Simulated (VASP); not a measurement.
Here is a VASP 6.6.1 calculation.

File INCAR:

```
ALGO     = Normal         # electronic algorithm
EDIFF    = 1E-6           # SCF threshold, eV
ENCUT    = 520            # plane-wave cutoff, eV
GGA      = PS             # functional
ISIF     = 2              # what is computed and relaxed
ISMEAR   = -1             # smearing method
LASPH    = True           # aspherical terms in the spheres
LCHARG   = False          # write CHGCAR
LREAL    = False          # projectors in reciprocal space
LWAVE    = False          # write WAVECAR
NBANDS   = 14             # bands
NELM     = 100            # most SCF steps
PREC     = Accurate       # precision mode
SIGMA    = 0.1            # smearing width, eV
```

KPOINTS

```
Automatic mesh
0
Gamma
  10 10 10
  0.5 0.5 0.5
```

File POSCAR:

```
NbH
1.0
   -1.5838889168      1.6127688203      1.9735325708
    1.6127688203     -1.5838889168      1.9735325708
    1.5467041358      1.5467041358     -1.9501445036
Nb H
1 1
Direct
    0.0000000000      0.0000000000      0.0000000000
    0.5000000000      0.5000000000      0.0000000000
```

Potentials or basis: VASP PAW PBE potentials, release 64 (Nb_sv, H).

Run with:

```sh
$ cat potpaw_PBE.64/Nb_sv/POTCAR potpaw_PBE.64/H/POTCAR > POTCAR
$ mpirun -np 1 vasp_std > vasp.out
```

Task: Estimate the band gap on the k mesh.

Result: None (metal or under the smearing width).

Task: What does it give for the pressure?

Result: -0.4 GPa.

Stress tensor (GPa, compression positive):
```
-0.68  0.46  0.15
 0.46 -0.68  0.15
 0.15  0.15  0.22
```

Caveat: the PAW data sets were made with another functional, which shifts forces and pressure a little.

Run time: the PBEsol single point behind this (2 atoms in its input) needed 29 s on one MPI rank of Intel Xeon Platinum 8559C (Emerald Rapids). The host was shared, so the time is rough.
